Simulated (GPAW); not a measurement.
Crystal: BP.

```
CELL_PARAMETERS angstrom
0.00000 2.26900 2.26900
2.26900 0.00000 2.26900
2.26900 2.26900 0.00000
ATOMIC_POSITIONS crystal
P 0.75000 0.75000 0.75000
B 0.00000 0.00000 0.00000
```

* Program: GPAW 26.7.0
* Task: relaxation of cell and atoms
* Functional: PBEsol
* Dispersion: D3(BJ)
* Potentials or basis: PAW data sets generated in the run's folder for this functional
* Cutoff: 800 eV
* Basis: pw
* k mesh: 10 × 10 × 10
* Occupations: fermi-dirac, width 0.05 eV
* Spin: no spin polarisation

At the start: pressure -5.2 GPa; volume 11.68 Å³/atom.

How do energy, volume and symmetry change on relaxing?

Over 3 steps the energy falls by 5.7 meV/atom and the volume is 11.31 Å³/atom (-3.1 %); space group F-43m (No. 216, to 0.05 Å).

The path:
| step | energy change (eV) | largest force (eV/Å) | pressure (GPa) | volume (Å³) |
| --- | --- | --- | --- | --- |
| 1 | 0.0000 | 0.0000 | -5.20 | 23.36 |
| 2 | -0.0052 | 0.0000 | -3.91 | 23.17 |
| 3 | -0.0113 | 0.0000 | 0.12 | 22.63 |

Final structure:
```cif
data_structure
_symmetry_space_group_name_H-M 'P 1'
_symmetry_Int_Tables_number 1
_cell_length_a 3.1748
_cell_length_b 3.1748
_cell_length_c 3.1748
_cell_angle_alpha 60.000
_cell_angle_beta 60.000
_cell_angle_gamma 60.000
_cell_volume 22.63
loop_
_atom_site_label
_atom_site_type_symbol
_atom_site_fract_x
_atom_site_fract_y
_atom_site_fract_z
_atom_site_occupancy
P1 P 0.75000 0.75000 0.75000 1
B1 B 0.00000 0.00000 0.00000 1
```

Caveat: the real-space grid changes only in steps as the cell moves.

The PBEsol+D3(BJ) cell relaxation behind this (2 atoms in its input) needed 37 s of wall time on one thread of Arm Neoverse V1. The host was shared, so the time is rough.
